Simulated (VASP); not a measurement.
The system is Nb2SnC.

```
Nb Sn C
1.0
     3.28321    0.00000    0.00000
    -1.64160    2.84334    0.00000
     0.00000    0.00000   13.76861
Nb Sn C
4 2 2
Direct
  0.33333 0.66667 0.08332
  0.33333 0.66667 0.41668
  0.66667 0.33333 0.58332
  0.66667 0.33333 0.91668
  0.33333 0.66667 0.75000
  0.66667 0.33333 0.25000
  0.00000 0.00000 0.00000
  0.00000 0.00000 0.50000
```

The cell comes from a database or a generator and needn't be the stable form of this composition.

| Property | Result |
| --- | --- |
| Program | VASP 6.6.1 |
| Task | relaxation of cell and atoms |
| Functional | r2SCAN |
| Potentials or basis | VASP PAW PBE potentials, release 64 (Nb_sv, Sn_d, C) |
| Cutoff | 600 eV |
| k mesh | 15 × 15 × 3 |
| Occupations | methfessel-paxton, width 0.1 eV |
| Spin | no spin polarisation |

At the start: pressure -2.4 GPa; volume 16.07 Å³/atom.

Problem. How do energy, volume and symmetry change on relaxing?

Solution. Over 7 steps the energy falls by 2.6 meV/atom and the volume is 15.91 Å³/atom (-1.0 %); space group P6_3/mmc (No. 194, to 0.05 Å).

The path:
```
step  energy change (eV)  largest force (eV/Å)  pressure (GPa)  volume (Å³)
   1              0.0000                0.3715           -2.43       128.53
   2              0.0403                0.4272            5.73       124.05
   3             -0.0184                0.1039            0.28       126.89
   4             -0.0207                0.0209            0.05       127.18
   5             -0.0208                0.0102           -0.02       127.29
   6             -0.0208                0.0126           -0.02       127.30
   7             -0.0209                0.0044           -0.03       127.28
```

Final structure:
```
CELL_PARAMETERS angstrom
3.26616 0.00000 0.00000
-1.63308 2.82858 0.00000
0.00000 0.00000 13.77692
ATOMIC_POSITIONS crystal
Nb 0.33333 0.66667 0.08238
Nb 0.33333 0.66667 0.41762
Nb 0.66667 0.33333 0.58238
Nb 0.66667 0.33333 0.91762
Sn 0.33333 0.66667 0.75000
Sn 0.66667 0.33333 0.25000
C 0.00000 0.00000 0.00000
C 0.00000 0.00000 0.50000
```

Caveat: the PAW data sets were made with another functional, which shifts forces and pressure a little.

Run time: the r2SCAN cell relaxation behind this (8 atoms in its input) took 44 min of wall time on 2 MPI ranks of Intel Xeon 6975P-C (Granite Rapids). Launch command: `mpirun -np 2 vasp_std > vasp.out`. The host was shared, so the time is rough.
